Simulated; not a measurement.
Hf$_{2}$S (P6/mmm)

All numbers below come from DFT PBE, scalar-relativistic, plane waves, PAW.

Cutoff 420 eV; k points 18×18×6 on the computed 3-atom cell (Γ-centred); Gaussian smearing, width 0.10 eV; no spin polarisation.

The structure is relaxed at this level of theory with its symmetry kept, and needn't be the ground state of this composition.

```
Hf S
1.0
     3.20242    0.00000    0.00000
    -1.60121    2.77338    0.00000
     0.00000    0.00000    7.79028
Hf S
2 1
Direct
  0.00000 0.00000 0.80105
  0.00000 0.00000 0.19895
  0.00000 0.00000 0.50000
```

| Item | Value |
| --- | --- |
| Space group | P6/mmm (No. 191) |
| Volume per atom | 23.06 Å³ |
| Formation energy from the elements' standard states (uncorrected) | +0.117 eV/atom |
| Kohn–Sham band gap | none (metal) |
| Density of states at the Fermi level | 3.5 states/eV per cell |
| Orbital (Löwdin) character within 0.5 eV of the Fermi level | Hf 5d 70 %, S 3p 16 %, unprojected 7 % |
| Bader charge by site (e) | Hf (2 in the cell) 0.44, S (1 in the cell) -0.88 |

Spin-orbit coupling is left out, which matters for the bands of heavy elements.

Another cell of Hf2S relaxed alike, in P6_3/mmc, lies 1.14 eV/atom lower, so this cell isn't the stable form at this level.

The cell was found from a structure generator's guess, not taken from experiment. Löwdin shares on free-atom orbitals overweight diffuse shells.

Wall times, where recorded: PBE single point (3 atoms), 65 s; PBE cell relaxation (2 runs, 3 to 6 atoms), 1.8 to 3.2 min each. They ran on one thread of Intel Xeon Platinum 8259CL (Skylake/Cascade Lake). The times give a sense of scale, and aren't a controlled comparison. The hosts were shared with other jobs. The program was a development build.
